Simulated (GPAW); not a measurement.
# ZnS (Wurtzite-2H) (P6_3mc) in GPAW: a series of runs

Aim: see how the results for ZnS (Wurtzite-2H) move with the level of theory and the settings. Levels: vdW-DF2, PBE, GLLB-SC. Tasks: equation of state, band structure.

Program: GPAW 26.7.0. These are calculated values, not measurements. Logs are shortened: lines on timing, memory, paths and dates and some standing lists are left out, and cuts for length are marked. The log counts tension as positive stress, the text compression.

**The experiment to reproduce.**

A printed reference work, monograph reports, for a bulk crystal of ZnS at 4 K: band gap 3.911 eV (direct).

The results are compared with them further down.

**1. Starting point**

Symmetry: P6_3mc, No. 186, hexagonal system. Conventional cell: a = 3.811 Å, b = 3.811 Å, c = 6.234 Å, α = 90.00°, β = 90.00°, γ = 120.00°. Zn (site symmetry 3m) is surrounded by 4 S at 2.31 to 2.40 Å. S (site symmetry 3m) is surrounded by 4 Zn at 2.31 to 2.40 Å.

**2. Equation of state, vdW-DF2**

File run.py:

```python
from ase.eos import EquationOfState
from ase.io import Trajectory, read
from ase.units import GPa
from gpaw import GPAW, PW

atoms = read('ZnS.cif')

traj = Trajectory('eos.traj', 'w')
volumes, energies = [], []
for x in [0.94, 0.96, 0.98, 1.0, 1.02, 1.04, 1.06]:
    a = atoms.copy()
    a.set_cell(atoms.cell * x**(1 / 3), scale_atoms=True)
    calc = GPAW(mode=PW(600),
                xc={'name': 'vdW-DF2', 'backend': 'libvdwxc'},
                kpts={'size': (6, 6, 3), 'gamma': True},
                occupations={'name': 'fermi-dirac', 'width': 0.05},
                nbands=31,
                convergence={'density': 1e-05, 'energy': 1e-05},
                maxiter=150,
                txt=f'eos-{x:.2f}.txt')
    a.calc = calc
    energies.append(a.get_potential_energy(force_consistent=True))
    volumes.append(a.get_volume())
    calc.write(f'eos-{x:.2f}.gpw')
    traj.write(a)
    print(f'{x:.2f} {volumes[-1]:10.4f} A^3 {energies[-1]:14.6f} eV', flush=True)

v0, e0, B = EquationOfState(volumes, energies, eos='birchmurnaghan').fit()
print(f'V0 = {v0:.4f} A^3, E0 = {e0:.6f} eV, B0 = {B / GPa:.2f} GPa')
```

File ZnS.cif:

```cif
data_ZnS
_cell_length_a 3.81100000
_cell_length_b 3.81100000
_cell_length_c 6.23400000
_cell_angle_alpha 90.00000000
_cell_angle_beta 90.00000000
_cell_angle_gamma 120.00000000
_space_group_name_H-M_alt 'P6_3mc'
_space_group_name_Hall 'P 6c -2c'
_space_group_IT_number 186
loop_
_space_group_symop_operation_xyz
'x,y,z'
'x-y,x,z+1/2'
'-y,x-y,z'
'-x,-y,z+1/2'
'-x+y,-x,z'
'y,-x+y,z+1/2'
'y,x,z+1/2'
'x,x-y,z'
'x-y,-y,z+1/2'
'-y,-x,z'
'-x,-x+y,z+1/2'
'-x+y,y,z'
loop_
_atom_site_label
_atom_site_type_symbol
_atom_site_symmetry_multiplicity
_atom_site_Wyckoff_symbol
_atom_site_fract_x
_atom_site_fract_y
_atom_site_fract_z
_atom_site_occupancy
Zn1 Zn 2 b 0.6666666667 0.3333333333 0.5000000000 1
S1 S 2 b 0.6666666667 0.3333333333 0.8850000000 1
```

Potentials or basis: GPAW PAW data sets (gpaw-data 1.2.1), pw.

Launch:

```sh
OMP_NUM_THREADS=1 python run.py
```

Standard output:

```text
__  _  _
 | _ |_)|_||  |
 |__||  | ||/\| - 26.7.0

Input parameters:
  mode=PW(ecut=600.0),
  convergence={'density': 1e-05, 'energy': 1e-05},
  kpts=MonkhorstPack(size=(6, 6, 3), gamma=True),
  maxiter=150,
  nbands=31,
  occupations=Occupations(name='fermi-dirac', width=0.05),
  xc=XC(name='vdW-DF2', backend='libvdwxc')

Diagonalizing LCAO Hamiltonian
Converting LCAO to pw mode

           S

           Zn
        S

        Zn

Atoms  # Å, Bohr magnetons
|   | symbol |        x |        y |        z |    initial magnetic moments |
|---|--------|----------|----------|----------|-----------------------------|
| 0 |     Zn | 1.879747 | 1.085272 | 3.074873 | ( 0.0000,  0.0000,  0.0000) |
| 1 |     Zn | 0.000000 | 2.170545 | 0.000000 | ( 0.0000,  0.0000,  0.0000) |
| 2 |      S | 1.879747 | 1.085272 | 5.442526 | ( 0.0000,  0.0000,  0.0000) |
| 3 |      S | 0.000000 | 2.170545 | 2.367652 | ( 0.0000,  0.0000,  0.0000) |

Unit cell  # Å
| periodic |         x |        y |        z |  lengths |     angles |
|----------|-----------|----------|----------|----------|------------|
|      yes |  3.759494 | 0.000000 | 0.000000 | 3.759494 |  90.000000 |
|      yes | -1.879747 | 3.255817 | 0.000000 | 3.759494 |  90.000000 |
|      yes |  0.000000 | 0.000000 | 6.149746 | 6.149746 | 120.000000 |

Number of symmetries: 6
Symmetry operations  # r_c * U_cc + t_c -> r_c
|   | kind |            matrix            |
|---|------|------------------------------|
| 0 |  σ   |  1, 1, 0,  0,-1, 0,  0, 0, 1 |
| 1 |  E   |  1, 0, 0,  0, 1, 0,  0, 0, 1 |
| 2 |  C3  |  0, 1, 0, -1,-1, 0,  0, 0, 1 |
| 3 |  σ   |  0,-1, 0, -1, 0, 0,  0, 0, 1 |
| 4 |  σ   | -1, 0, 0,  1, 1, 0,  0, 0, 1 |
| 5 |  C3  | -1,-1, 0,  1, 0, 0,  0, 0, 1 |

BZ-sampling:
  Number of BZ points: 108
  Number of IBZ points: 17

  Monkhorst-Pack size: [6, 6, 3]
  Monkhorst-Pack shift: [0.08333333333333333, 0.08333333333333333, 0.0]

K-points  # in reciprocal-cell coordinates
|     |                                coordinates |     weight |
|-----|--------------------------------------------|------------|
|   0 | (  0.00000000,   0.00000000,   0.00000000) | 0.00925926 |
|   1 | (  0.00000000,   0.00000000,   0.33333333) | 0.01851852 |
|   2 | (  0.16666667,   0.00000000,  -0.33333333) | 0.05555556 |
|   3 | (  0.16666667,   0.00000000,   0.00000000) | 0.05555556 |
|   4 | (  0.16666667,   0.00000000,   0.33333333) | 0.05555556 |
|   5 | (  0.33333333,  -0.16666667,   0.00000000) | 0.05555556 |
|   6 | (  0.33333333,  -0.16666667,   0.33333333) | 0.11111111 |
|   7 | (  0.33333333,   0.00000000,  -0.33333333) | 0.05555556 |
|   8 | (  0.33333333,   0.00000000,   0.00000000) | 0.05555556 |
|   9 | (  0.33333333,   0.00000000,   0.33333333) | 0.05555556 |
| ... |                                            |            |
|  16 | (  0.50000000,   0.50000000,   0.33333333) | 0.05555556 |

Plane wave coefficients: 2549
Cutoff: 600.0 eV

Spin-components: 1 (collinear spins)
Bands:           31
Projectors:      22
Spin-degeneracy: 2
Datatype:        complex128

Density:
  Valence electrons: 36.0
  Components: 1
  Grid points: [24 24 35]
  Charge: 0.0  # |e|

Potential:
  Grid points: [24 24 35]

species:
  Zn:
    name:    Zinc
    Z:       30.0
    valence: 12
    core:    18
    charge:  0.0  # [|e|]
    compensation charges:
      type: gauss
      rc: 0.37  # [Å]
      lmax: 2
    cutoffs:
      filter: 2.14  # [Å]
      core: 2.28  # [Å]
    projectors
    | kind |    occ | energy [eV] | rcut [Å] |
    |------|--------|-------------|----------|
    |   4s |  2.000 |      -5.977 |    1.286 |
    |   4p |  0.000 |      -1.117 |    1.270 |
    |   3d | 10.000 |     -10.142 |    1.180 |
    |    s |        |      21.234 |    1.286 |
    |    p |        |      26.095 |    1.270 |
    |    d |        |      17.070 |    1.180 |

    Using partial waves for Zn as LCAO basis

  S:
    name:    Sulfur
    Z:       16.0
    valence: 6
    core:    10
    charge:  0.0  # [|e|]
    compensation charges:
      type: gauss
      rc: 0.24  # [Å]
      lmax: 2
    cutoffs:
      filter: 1.77  # [Å]
      core: 1.66  # [Å]
    projectors
    | kind |    occ | energy [eV] | rcut [Å] |
    |------|--------|-------------|----------|
    |   3s |  2.000 |     -17.254 |    0.974 |
    |   3p |  4.000 |      -7.008 |    0.979 |
    |    s |        |       9.957 |    0.974 |
    |    p |        |      20.203 |    0.979 |
    |    d |        |       0.000 |    0.900 |

    Using partial waves for S as LCAO basis

Reference energy: -119437.893101  # eV

eigensolver:
  PPCG
  Converge bands: occupied
  niter=2

density mixing:
  MSR1-Mixer
  Pratt-step length: 0.05
  Maximum mixing coefficient: 0.75
  Old densities: 10
  SVD Regularization: 0.005
  Good broyden scale: 1.0
  Trust region scale: 1.0
  Backstep threshold: 4.0
  History deletion threshold: 6.0
  Fourier metric: weight=20.0, sigma=0.015

occupation numbers:
  Fermi-Dirac:
    width: 0.0500  # eV

poisson solver:
  ecut: 4800.0  # eV

xc functional:
  name: vdW-DF2 with libvdwxc
  Mode: serial
  Semilocal: GGA_X_RPW86+LDA_C_PW with 2 nearest neighbor stencil
  Local blocksize: 48 x 48 x 70
  PAW datasets: PBE

convergence criteria:
- Maximum integral of absolute [dens]ity change: 1e-05 electrons / valence electron
- Maximum [total energy] change in last 3 cyles: 1e-05 eV / valence electron
- Maximum integral of absolute [eigenst]ate change: 4e-08 eV^2 / valence electron
maximum number of iterations: 150

SCF iterations
|iter     | |      energy | eigst |  dens |
|---------|-|-------------|-------|-------|
|iter:   1| | -200.015677 | +0.12 |       |
|iter:   2| | -199.796885 | -1.41 | -1.14 |
|iter:   3| | -198.975662 | -1.19 | -1.19 |
|iter:   4| | -198.970505 | -2.41 | -1.83 |
|iter:   5| | -198.972081 | -3.41 | -2.20 |
|iter:   6| | -198.971894 | -4.19 | -3.03 |
|iter:   7| | -198.971906c| -5.18 | -3.42 |
|iter:   8| | -198.971913c| -5.75 | -3.91 |
|iter:   9| | -198.971913c| -7.22 | -4.42 |
|iter:  10| | -198.971913c| -7.48c| -4.69 |
|iter:  11| | -198.971913c| -8.39c| -5.78c|

Converged in 11 steps
Energy contributions relative to reference atoms: (reference = -119437.893101)

Energy contributions:
  Kinetic:          45.707743
  Coulomb:         -38.786092
  Zero:              0.022172
  External:          0.000000
  Xc:             -205.915736
  Entropy:          -0.000000
  Spinorbit:         0.000000
  ----------------------------
  Free energy:    -198.971913
  Extrapolated:   -198.971913

dipole moment: (-0.000001, 0.000001, -7.311548)  # |e|*Ang

Fermi level: 5.265
Eigenvalues  # (at kpt = [0.000, 0.000, 0.000])
| band index |      eig [eV] | occ [0-2] |
|------------|---------------|-----------|
|          0 |        -9.174 |     2.000 |
|        ... |               |           |
|         10 |        -1.865 |     2.000 |
|         11 |        -1.684 |     2.000 |
|         12 |        -1.079 |     2.000 |
|         13 |         3.368 |     2.000 |
|         14 |         3.368 |     2.000 |
|         15 |         4.234 |     2.000 |
[... 8 lines left out ...]
|         24 |        12.015 |     0.000 |
|         25 |        13.717 |     0.000 |
|        ... |               |           |
|         30 |        16.641 |     0.000 |

Gap: 2.443 eV
Transition (v -> c):
  (s=0, k=0, n=17, [0.00, 0.00, 0.00]) -> (s=0, k=0, n=18, [0.00, 0.00, 0.00])
No difference between direct/indirect transitions
# Writing to eos-0.96.gpw (mode='')
```

Run time: 3.3 min. Hardware: 1 thread of Arm Neoverse V2, shared host; peak memory 0.33 GiB.

Results:

| Item | Value |
| --- | --- |
| Equilibrium volume | 21.92 Å³/atom (rough: see the caveat) |
| Bulk modulus at fixed shape and positions | 56 GPa (rough) |

Energy against volume, from the lowest point:
```
volume (Å³/atom)  energy (meV/atom)
          18.427             124.07
          18.819              91.12
          19.211              63.80
          19.603              41.51
          19.995              23.73
          20.387              10.00
          20.779               0.00
```

Caveat: the minimum lies near or beyond the end of the volumes run; the cell was scaled at fixed shape and fractional positions, which overstates the stiffness of a crystal with free parameters, most of all of layers and chains; the PAW data sets were made with another functional, which shifts forces and pressure a little.

**3. Band structure, PBE**

File run.py:

```python
from ase.dft.bandgap import bandgap
from ase.io import read, write
from ase.units import GPa
from gpaw import GPAW, PW

atoms = read('POSCAR')

calc = GPAW(mode=PW(600),
            xc='PBE',
            kpts={'size': (6, 6, 3), 'gamma': True},
            occupations={'name': 'fermi-dirac', 'width': 0.05},
            setups={'S': 'v3'},
            nbands=-13,
            convergence={'density': 1e-05, 'energy': 1e-05},
            maxiter=150,
            txt='gpaw.txt')
atoms.calc = calc
energy = atoms.get_potential_energy()
forces = atoms.get_forces()
stress = atoms.get_stress()
calc.write('gs.gpw')
write('result.traj', atoms)
print(f'Energy: {energy:.6f} eV')
print('Forces (eV/A):')
print(forces.round(4))
print('Stress (GPa):', (stress / GPa).round(3))
print('Fermi level:', round(calc.get_fermi_level(), 4), 'eV')
print(f'Gap: {bandgap(calc)[0]:.4f} eV, direct: {bandgap(calc, direct=True)[0]:.4f} eV')

path = atoms.cell.bandpath('GMKGALHA,LM,KH', npoints=100, eps=1e-4)
bs_calc = calc.fixed_density(kpts=path, symmetry='off', nbands=-26,
                             convergence={'bands': 'CBM+6.0', 'eigenstates': 1e-6}, txt='bands.txt')
bs = bs_calc.band_structure()
bs.write('bs.json')
print(f'Gap on the path: {bandgap(bs_calc)[0]:.4f} eV')
```

File POSCAR:

```
ZnS
1.0
    3.8110000000      0.0000000000      0.0000000000
   -1.9055000000      3.3004228138      0.0000000000
    0.0000000000      0.0000000000      6.2340000000
Zn S
2 2
Direct
    0.6666666667      0.3333333333      0.5000000000
    0.3333333333      0.6666666667      0.0000000000
    0.6666666667      0.3333333333      0.8850000000
    0.3333333333      0.6666666667      0.3850000000
```

Potentials or basis: GPAW PAW data sets (gpaw-data 1.2.1), newer versions, pw.

Launch:

```sh
OMP_NUM_THREADS=1 python run.py
```

Wall time 3.2 min (1 thread of Arm Neoverse V1, shared host); peak memory 0.47 GiB.

The run converged. Its results:

| Property | Result |
| --- | --- |
| Free energy | -13.7486 eV |
| Pressure | 2.4 GPa |
| Largest force | 0.329 eV/Å |
| Band gap on the k mesh | 2.25 eV, direct |
| Band gap along the path | 2.25 eV, direct |

Forces on the atoms (eV/Å):
```
Zn   0.000  0.000  0.329
Zn   0.000  0.000  0.329
S    0.000  0.000 -0.329
S    0.000  0.000 -0.328
```

Stress tensor (GPa, compression positive):
```
3.11 0.00 0.00
0.00 3.11 0.00
0.00 0.00 0.98
```

Levels at the corners of the path, in eV from the valence-band top:
| point | band 15 | band 16 | band 17 | band 18 | band 19 | band 20 | band 21 | band 22 |
| --- | --- | --- | --- | --- | --- | --- | --- | --- |
| Γ | -0.86 | -0.01 | -0.01 | 0.00 | 2.25 | 2.99 | 6.28 | 6.28 |
| M | -3.15 | -2.25 | -1.56 | -0.98 | 3.61 | 4.26 | 5.17 | 7.10 |
| K | -3.87 | -2.21 | -2.21 | -2.21 | 4.46 | 5.91 | 5.91 | 7.88 |
| Γ | -0.86 | -0.01 | -0.01 | 0.00 | 2.25 | 2.99 | 6.28 | 6.28 |
| A | -0.45 | -0.45 | -0.45 | -0.45 | 3.51 | 3.51 | 6.70 | 6.70 |
| L | -1.66 | -1.66 | -1.53 | -1.53 | 3.61 | 3.61 | 5.13 | 5.13 |
| H | -3.11 | -3.11 | -1.25 | -1.25 | 4.53 | 4.53 | 6.47 | 6.47 |
| A | -0.45 | -0.45 | -0.45 | -0.45 | 3.51 | 3.51 | 6.70 | 6.70 |
| L | -1.66 | -1.66 | -1.53 | -1.53 | 3.61 | 3.61 | 5.13 | 5.13 |
| M | -3.15 | -2.25 | -1.56 | -0.98 | 3.61 | 4.26 | 5.17 | 7.10 |
| K | -3.87 | -2.21 | -2.21 | -2.21 | 4.46 | 5.91 | 5.91 | 7.88 |
| H | -3.11 | -3.11 | -1.25 | -1.25 | 4.53 | 4.53 | 6.47 | 6.47 |

**4. Band structure, GLLB-SC**

File run.py:

```python
from ase.dft.bandgap import bandgap
from ase.io import write
from ase.spacegroup import crystal
from gpaw import GPAW, PW

# Zn 2b
# S 2b
atoms = crystal(['Zn', 'S'],
                basis=[[0.6666666667, 0.3333333333, 0.5],
                       [0.6666666667, 0.3333333333, 0.885]],
                spacegroup=186, setting=1,  # P6_3mc
                cellpar=[3.811, 3.811, 6.234, 90.0, 90.0, 120.0],
                primitive_cell=True)

calc = GPAW(mode=PW(600),
            xc='GLLBSC',
            kpts={'size': (6, 6, 3), 'gamma': True},
            occupations={'name': 'fermi-dirac', 'width': 0.05},
            nbands=31,
            convergence={'density': 1e-05, 'energy': 1e-05},
            maxiter=150,
            txt='gpaw.txt')
atoms.calc = calc
energy = atoms.get_potential_energy()
calc.write('gs.gpw')
write('result.traj', atoms)
print('Fermi level:', round(calc.get_fermi_level(), 4), 'eV')
print(f'Gap: {bandgap(calc)[0]:.4f} eV, direct: {bandgap(calc, direct=True)[0]:.4f} eV')

path = atoms.cell.bandpath('GMKGALHA,LM,KH', npoints=80, eps=1e-4)
bs_calc = calc.fixed_density(kpts=path, symmetry='off', nbands=48,
                             convergence={'bands': 'CBM+6.0', 'eigenstates': 1e-6}, txt='bands.txt')
bs = bs_calc.band_structure()
bs.write('bs.json')
print(f'Gap on the path: {bandgap(bs_calc)[0]:.4f} eV')

homo, lumo = bs_calc.get_homo_lumo()
response = calc.hamiltonian.xc.response
dxc_pot = response.calculate_discontinuity_potential(homo, lumo)
ks_gap, dxc = bs_calc.hamiltonian.xc.response.calculate_discontinuity(dxc_pot)
print(f'Kohn-Sham gap {ks_gap:.4f} eV, discontinuity {dxc:.4f} eV, gap {ks_gap + dxc:.4f} eV')
```

Potentials or basis: the program's PAW data sets (release 1.2.1) made for this functional, pw.

Launch:

```sh
OMP_NUM_THREADS=1 python run.py
```

It took 2.3 min on 1 thread of Arm Neoverse V1, shared host; peak memory 0.44 GiB.

It converged, with:

| Property | Result |
| --- | --- |
| Band gap on the k mesh with the derivative discontinuity | 3.77 eV |
| Band gap of the Kohn-Sham levels | 2.69 eV |
| Derivative discontinuity | 1.08 eV |

Levels at the corners of the path, in eV from the valence-band top:
| point | band 15 | band 16 | band 17 | band 18 | band 19 | band 20 | band 21 | band 22 |
| --- | --- | --- | --- | --- | --- | --- | --- | --- |
| Γ | -0.83 | -0.01 | -0.01 | 0.00 | 2.69 | 3.30 | 6.57 | 6.57 |
| M | -3.04 | -2.15 | -1.49 | -0.94 | 3.92 | 4.56 | 5.55 | 7.41 |
| K | -3.70 | -2.14 | -2.13 | -2.13 | 4.88 | 6.11 | 6.11 | 8.27 |
| Γ | -0.83 | -0.01 | -0.01 | 0.00 | 2.69 | 3.30 | 6.57 | 6.57 |
| A | -0.44 | -0.44 | -0.44 | -0.44 | 3.84 | 3.84 | 7.00 | 7.00 |
| L | -1.59 | -1.59 | -1.48 | -1.48 | 3.96 | 3.96 | 5.44 | 5.44 |
| H | -3.00 | -3.00 | -1.20 | -1.20 | 4.83 | 4.83 | 6.88 | 6.88 |
| A | -0.44 | -0.44 | -0.44 | -0.44 | 3.84 | 3.84 | 7.00 | 7.00 |
| L | -1.59 | -1.59 | -1.48 | -1.48 | 3.96 | 3.96 | 5.44 | 5.44 |
| M | -3.04 | -2.15 | -1.49 | -0.94 | 3.92 | 4.56 | 5.55 | 7.41 |
| K | -3.70 | -2.14 | -2.13 | -2.13 | 4.88 | 6.11 | 6.11 | 8.27 |
| H | -3.00 | -3.00 | -1.20 | -1.20 | 4.83 | 4.83 | 6.88 | 6.88 |

Caveat: the GLLB-SC gap is the Kohn-Sham gap of the path plus the derivative discontinuity; a model potential gives levels but no total energy.

**5. The runs side by side**

| task | level | potentials or basis | band path | band points | data set | gap on the mesh (eV) |
| --- | --- | --- | --- | --- | --- | --- |
| equation of state | vdW-DF2 | GPAW PAW data sets (gpaw-data 1.2.1), pw | - | - | - | - |
| band structure | PBE | GPAW PAW data sets (gpaw-data 1.2.1), newer versions, pw | GMKGALHA,LM,KH | 100 | S v3 | 2.25 |
| band structure | GLLB-SC | the program's PAW data sets (release 1.2.1) made for this functional, pw | GMKGALHA,LM,KH | 80 | - | 3.77 |

Alike in all rows: no spin polarisation; cell as given; k mesh 6 × 6 × 3; cutoff (eV) 600; smearing fermi-dirac 0.05 eV.

Caveats: the minimum lies near or beyond the end of the volumes run (some runs); the cell was scaled at fixed shape and fractional positions, which overstates the stiffness of a crystal with free parameters, most of all of layers and chains (some runs); the PAW data sets were made with another functional, which shifts forces and pressure a little (some runs); the GLLB-SC gap is the Kohn-Sham gap of the path plus the derivative discontinuity (some runs); a model potential gives levels but no total energy (some runs).

Absolute energies hang on the potentials; compare differences alone.

**6. Comparison with measurements**

Step 3. Measured gap of ZnS: 3.911 eV (direct; 4 K; a printed reference work, monograph). This calculation gives 2.25 eV (-1.66 eV). The value is that of PBE, without temperature or zero-point motion. Semilocal functionals fall short of measured gaps as a rule.

Step 4. Measured gap of ZnS: 3.911 eV (direct; 4 K; a printed reference work, monograph). This calculation gives 3.77 eV (-0.14 eV). The value is that of GLLB-SC, without temperature or zero-point motion.
